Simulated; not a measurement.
# SiC (Moissanite 3C) (P1): convergence with smearing width

Aim: find how far smearing width must go before the results for SiC (Moissanite 3C) settle, at PBE. This setting moves, with any that are tied to it; all else stays.

Program: an electronic-structure code. These are calculated values, not measurements. Logs are shortened: lines on timing, memory, paths and dates and some standing lists are left out, and cuts for length are marked.

## Step 1: The cell of the first run

The typed cell holds 2 atoms: a = 3.082 Å, b = 3.082 Å, c = 3.082 Å, α = 60.00°, β = 60.00°, γ = 60.00°.

The cell isn't the ideal one: atoms moved at random, drawn with an rms of 0.05 Å.

## Step 2: With smearing width 0.3 eV

Contents of input.yaml:

```yaml
crystal:
  lattice:
    - [0.0, 2.179, 2.179]
    - [2.179, 0.0, 2.179]
    - [2.179, 2.179, 0.0]
  atoms:
    - { symbol: Si, position: [0.022997, -0.024471, -0.002805] }
    - { symbol: C, position: [0.783053, 0.745, 0.741904] }
hamiltonian:
  xc: pbe
  pseudopotentials: { kind: nc }
kpoints:
  mp_grid: { grid: [8, 8, 8] }
scf:
  occupations: { method: cold, width: 0.3 }
output:
  forces: true
  stress: true
  eigenvalues: true
```

Potentials or basis: NC.

The run is started by

```console
dft run input.yaml --threads 2 --pin off --max-ram 5632MiB --backend cpu --events-out ev --progress --plain --runs-dir out
```

Log:

```text
Warning: RAYON_NUM_THREADS=2 ignored (pool sized by the plan → 2); use --threads N
Engine: dft, x86_64-unknown-linux-gnu
Pseudopotentials: kind: nc
Pseudopotential: Si, nc, valence charge 4, recommended cutoff 489.804952 eV (normal), Si.nc.paw
Pseudopotential: C, nc, valence charge 4, recommended cutoff 1115.666836 eV (normal), C.nc.paw
Functional definition: PBE
  parameter kappa = 0.804
  parameter beta = 0.06672455060314922
  exchange = pbe_x(kappa = kappa, mu = beta*pi^2/3)
  correlation = pbe_c(beta = beta)
Crystal: 2 atoms, lattice volume = 20.692 Å³
Basis set: ecut = 1115.666836 eV, 1807 PW (Γ), exchange–correlation on 72×72×72 points (8 copies of the dense FFT grid, shifted against one another)
Bands: 8, of which v1, the nominal top of the filled ones, is band 4 counted from 1 (3 counted from 0)
Symmetry: 1 space group operations
Space group: P1 (ITA 1), of the structure as read, at distance tolerance 2.7e-5 Å
k-points: 260 of 512 (time reversal used)
Non-local potential: Si, projectors of the file, l = 0: 2, l = 1: 2, l = 2: 2
Non-local potential: C, projectors of the file, l = 0: 2, l = 1: 2
Initial density: superposition of atomic densities (chi_scale 0.1, normalization cell, long waves kept (reshape's long-wave potential 0.00 eV rms))
Initial wavefunctions: pseudopotential atomic-orbital guess
Functional: x = pbe(κ = 0.804, μ = 0.2195149727645171), c = pbe(β = 0.06672455060314922)
SCF iter   1: F=—  HF=-281.050218 eV  |F-HF|=—  |Δ(HF+E_count)|=         —  Δρ=1.42e-1  dr2=5.02e0  ethr=3.10e-3  ⟨swp⟩=6.0  Hψ=17975  notcnv=0
preconditioner: auto → none  [insulator: Δε(μ)=2.952 eV  Ē_g=14.733 eV  σ=0.300 eV  W_gap=1.00  n_scr=0 (ndim 8)  ℏωp=23.1 eV  f_vac=0.000  D(μ)=0.00/eV (n_scr^D=0)  ε∞_Penn≈3.5]
SCF iter   2: F=—  HF=-279.559862 eV  |F-HF|=—  |Δ(HF+E_count)|=    1.47e0  S|Δr|=   1.13e-2  Δρ=4.90e-2  dr2=3.12e-1  ethr=3.10e-3  ⟨swp⟩=3.2  Hψ=7380  notcnv=0
SCF iter   3: F=—  HF=-279.502171 eV  |F-HF|=—  |Δ(HF+E_count)|=   7.16e-2  S|Δr|=   9.05e-3  Δρ=1.95e-2  dr2=4.05e-2  ethr=3.10e-3  ⟨swp⟩=2.4  Hψ=3798  notcnv=0
SCF iter   4: F=—  HF=-279.500358 eV  |F-HF|=—  |Δ(HF+E_count)|=   1.45e-3  S|Δr|=   2.26e-4  Δρ=1.16e-3  dr2=1.85e-4  ethr=5.06e-4  ⟨swp⟩=1.0  Hψ=2080  notcnv=0
SCF iter   5: F=—  HF=-279.500338 eV  |F-HF|=—  |Δ(HF+E_count)|=   9.62e-5  S|Δr|=   7.49e-5  Δρ=2.33e-4  dr2=4.00e-6  ethr=2.31e-6  ⟨swp⟩=2.2  Hψ=3122  notcnv=0
SCF iter   6: F=—  HF=-279.500368 eV  |F-HF|=—  |Δ(HF+E_count)|=   5.86e-6  S|Δr|=   1.57e-5  Δρ=3.96e-5  dr2=2.10e-7  ethr=5.00e-8  ⟨swp⟩=2.2  Hψ=3066  notcnv=0
SCF iter   7: F=-279.500370 eV  HF=-279.500370 eV  |F-HF|=1.90e-9  |Δ(HF+E_count)|=   2.81e-8  S|Δr|=   1.60e-6  Δρ=6.65e-6  dr2=5.45e-9  ethr=1.25e-9  ⟨swp⟩=6.8  Hψ=12352  notcnv=0
Mixer restart at iter 7: flushing history
SCF iter   8: F=—  HF=-279.503779 eV  |F-HF|=—  |Δ(HF+E_count)|=         —  Δρ=2.37e-5  dr2=4.89e-8  ethr=6.81e-11  ⟨swp⟩=2.0  Hψ=2854  notcnv=0
SCF iter   9: F=-279.503779 eV  HF=-279.503779 eV  |F-HF|=2.65e-8  |Δ(HF+E_count)|=   2.82e-8  S|Δr|=   8.56e-9  Δρ=1.24e-5  dr2=3.56e-8  ethr=6.81e-11  ⟨swp⟩=5.0  Hψ=6962  notcnv=0
SCF 1 converged in 9 iterations: F = -279.503779 eV  dr2 = 3.56e-8
SCF converged after 9 iterations
Stability not checked: this state was not tested for a lower state beside it, because cold or Methfessel-Paxton smearing, or corrected tetrahedra, fill the levels in a way that the test cannot read (fill_not_monotonic; see scf.lower_state_search)
Free energy (F): -279.503779 eV
F+E_penalty+E_count: -279.503780 eV  (lagrangian_ev)
Harris-Foulkes:  -279.503779 eV  (|F-HF|=2.65e-8)
Internal energy: -279.503779 eV  (E = F + TS)
E sigma→0 (E₀):  -279.503779 eV
Entropy (-TS):   0.000000 eV (0.000 meV/atom)
Fermi energy:    10.413264 eV
Smearing:        width narrowed from 0.3000 eV (input) to 0.1580 eV after iteration 7, whose occupations did not sum to the number of electrons (Fermi level in a gap)
Step filling:    the computed levels leave a gap of 1.0272 eV = 6.5 smearing widths at the electron count; against every level under it full and every level over it empty, smearing changes F+E_penalty+E_count by +2.73e-7 meV and its σ→0 estimate by -4.81e-6 meV
--- Per-component energies (eV) ---
  E_band       = 28.780760
  E_kinetic    = 161.136218
  E_local      = -105.459647  (includes V_loc(G=0)·N_el)
  E_nonlocal   = 20.507982
  E_hartree    = 31.890156
  E_xc         = -102.920004
  E_vxc        = -111.182306  (∫ρ·V_xc dr)
  E_ewald      = -284.658484
  E_smearing   = 0.000000  (= −TS)
  E_closure    = 0.000000  (closes the sum)
  E_count      = -0.000001  (occupations off the electron count; not in F)
  Σ components = -279.503779   (vs F -279.503779, Δ=0.00e0)
--- Forces (eV/Å), atoms counted from 1 ---
  atom   1  Si     0.65010185     0.34188608     1.26306946
  atom   2  C     -0.65011108    -0.34188847    -1.26309135
  max |Σ_I F_I| component: 2.19e-5 eV/Å
--- Stress (GPa, compression-positive) ---
        4.216679       4.374819       1.297118
        4.374819       4.378853       2.274787
        1.297118       2.274787       3.622564
  P = ⅓ Tr σ = 4.0727 GPa (40.727 kbar)
--- Band table (eV; the first three rows and the last of 260) ---
  k-point 0: bands = ["-5.9190", "9.1289", "9.5432", "9.8067", "15.6866", "16.6730", "16.7645", "16.9655"]
  k-point 1: bands = ["-5.6141", "7.9210", "9.0946", "9.5918", "15.9224", "16.9785", "17.1390", "17.5063"]
  k-point 2: bands = ["-4.7222", "5.1519", "8.6665", "9.1785", "15.4403", "17.1361", "17.7051", "18.7959"]
  k-point 259: bands = ["-2.2632", "0.7379", "8.4056", "8.6818", "14.9042", "16.6402", "16.9937", "19.5084"]
```

Run time: 19 s. Hardware: 2 threads of Intel Xeon at 2.50GHz (Skylake/Cascade Lake), shared host; peak memory 0.44 GiB.

Results:

* Free energy: -279.5038 eV
* Pressure: 4.1 GPa
* Largest force: 1.461 eV/Å
* Band gap on the k mesh: 1.03 eV, indirect (least direct gap 4.38 eV)

## Step 3: With smearing width 0.2 eV

input.yaml: that of step 2 with these lines changed.

```diff
@@ -14,3 +14,3 @@
 scf:
-  occupations: { method: cold, width: 0.3 }
+  occupations: { method: cold, width: 0.2 }
 output:
```

Potentials or basis: NC.

The run is started by

```console
dft run input.yaml --threads 2 --pin off --max-ram 5632MiB --backend cpu --events-out ev --progress --plain --runs-dir out
```

Wall time 19 s (2 threads of Intel Xeon at 2.50GHz (Skylake/Cascade Lake), shared host); peak memory 0.44 GiB.

Results:

| Property | Result |
| --- | --- |
| Free energy | -279.5038 eV |
| Pressure | 4.1 GPa |
| Largest force | 1.461 eV/Å |
| Band gap on the k mesh | 1.03 eV, indirect (least direct gap 4.38 eV) |

## Step 4: With smearing width 0.15 eV

input.yaml: that of step 3 with these lines changed.

```diff
@@ -14,3 +14,3 @@
 scf:
-  occupations: { method: cold, width: 0.2 }
+  occupations: { method: cold, width: 0.15 }
 output:
```

The run is started by

```console
dft run input.yaml --threads 2 --pin off --max-ram 5632MiB --backend cpu --events-out ev --progress --plain --runs-dir out
```

Run time: 16 s. Hardware: 2 threads of Intel Xeon at 2.50GHz (Skylake/Cascade Lake), shared host; peak memory 0.44 GiB.

What came out:

| Property | Result |
| --- | --- |
| Free energy | -279.5038 eV |
| Pressure | 4.1 GPa |
| Largest force | 1.461 eV/Å |
| Band gap on the k mesh | 1.03 eV, indirect (least direct gap 4.38 eV) |

## Step 5: With smearing width 0.1 eV

input.yaml: that of step 4 with these lines changed.

```diff
@@ -14,3 +14,3 @@
 scf:
-  occupations: { method: cold, width: 0.15 }
+  occupations: { method: cold, width: 0.1 }
 output:
```

The run is started by

```console
dft run input.yaml --threads 2 --pin off --max-ram 5632MiB --backend cpu --events-out ev --progress --plain --runs-dir out
```

Run time: 16 s. Hardware: 2 threads of Intel Xeon at 2.50GHz (Skylake/Cascade Lake), shared host; peak memory 0.44 GiB.

Results:

- Free energy: -279.5038 eV
- Pressure: 4.1 GPa
- Largest force: 1.461 eV/Å
- Band gap on the k mesh: 1.03 eV, indirect (least direct gap 4.38 eV)

## Step 6: With smearing width 0.05 eV

input.yaml: that of step 5 with these lines changed.

```diff
@@ -14,3 +14,3 @@
 scf:
-  occupations: { method: cold, width: 0.1 }
+  occupations: { method: cold, width: 0.05 }
 output:
```

Potentials or basis: NC.

The run is started by

```console
dft run input.yaml --threads 2 --pin off --max-ram 5632MiB --backend cpu --events-out ev --progress --plain --runs-dir out
```

Run time: 16 s. Hardware: 2 threads of Intel Xeon at 2.50GHz (Skylake/Cascade Lake), shared host; peak memory 0.44 GiB.

It converged, with:

```yaml
Free_energy: -279.5038 eV
Pressure: 4.1 GPa
Largest_force: 1.461 eV/Å
Band_gap_on_the_k_mesh: 1.03 eV, indirect (least direct gap 4.38 eV)
```

## Step 7: With smearing width 0.025 eV

input.yaml: that of step 6 with these lines changed.

```diff
@@ -14,3 +14,3 @@
 scf:
-  occupations: { method: cold, width: 0.05 }
+  occupations: { method: cold, width: 0.025 }
 output:
```

The run is started by

```console
dft run input.yaml --threads 2 --pin off --max-ram 5632MiB --backend cpu --events-out ev --progress --plain --runs-dir out
```

Run time: 16 s. Hardware: 2 threads of Intel Xeon at 2.50GHz (Skylake/Cascade Lake), shared host; peak memory 0.44 GiB.

The run converged. Its results:

- Free energy: -279.5038 eV
- Pressure: 4.1 GPa
- Largest force: 1.461 eV/Å
- Band gap on the k mesh: 1.03 eV, indirect (least direct gap 4.38 eV)

## Step 8: With smearing width 0.01 eV

input.yaml: that of step 7 with these lines changed.

```diff
@@ -14,3 +14,3 @@
 scf:
-  occupations: { method: cold, width: 0.025 }
+  occupations: { method: cold, width: 0.01 }
 output:
```

The run is started by

```console
dft run input.yaml --threads 2 --pin off --max-ram 5632MiB --backend cpu --events-out ev --progress --plain --runs-dir out
```

Run time: 16 s. Hardware: 2 threads of Intel Xeon at 2.50GHz (Skylake/Cascade Lake), shared host; peak memory 0.44 GiB.

It converged, with:

```yaml
Free_energy: -279.5038 eV
Pressure: 4.1 GPa
Largest_force: 1.461 eV/Å
Band_gap_on_the_k_mesh: 1.03 eV, indirect (least direct gap 4.38 eV)
```

## Step 9: With smearing width 0.005 eV

input.yaml: that of step 8 with these lines changed.

```diff
@@ -14,3 +14,3 @@
 scf:
-  occupations: { method: cold, width: 0.01 }
+  occupations: { method: cold, width: 0.005 }
 output:
```

Potentials or basis: NC.

The run is started by

```console
dft run input.yaml --threads 2 --pin off --max-ram 5632MiB --backend cpu --events-out ev --progress --plain --runs-dir out
```

It took 15 s on 2 threads of Intel Xeon at 2.50GHz (Skylake/Cascade Lake), shared host; peak memory 0.44 GiB.

The run converged. Its results:

```yaml
Free_energy: -279.5038 eV
Pressure: 4.1 GPa
Largest_force: 1.461 eV/Å
Band_gap_on_the_k_mesh: 1.03 eV, indirect (least direct gap 4.38 eV)
```

## Step 10: Summary

| smearing width | energy less the tightest run, at zero smearing (meV/atom) | SCF cycles | CPU time (s) | peak memory (GiB) |
| --- | --- | --- | --- | --- |
| 0.3 eV | 0.00 | 9 | 33 | 0.44 |
| 0.2 eV | 0.00 | 9 | 32 | 0.44 |
| 0.15 eV | 0.00 | 7 | 28 | 0.44 |
| 0.1 eV | 0.00 | 7 | 29 | 0.44 |
| 0.05 eV | 0.00 | 7 | 29 | 0.44 |
| 0.025 eV | 0.00 | 7 | 30 | 0.44 |
| 0.01 eV | 0.00 | 7 | 30 | 0.44 |
| 0.005 eV | 0.00 | 7 | 29 | 0.44 |

Against the tightest run, the energy stays within 1 meV/atom from 0.3 eV on. The tightest run that finished is the yardstick and may itself not be fully converged.
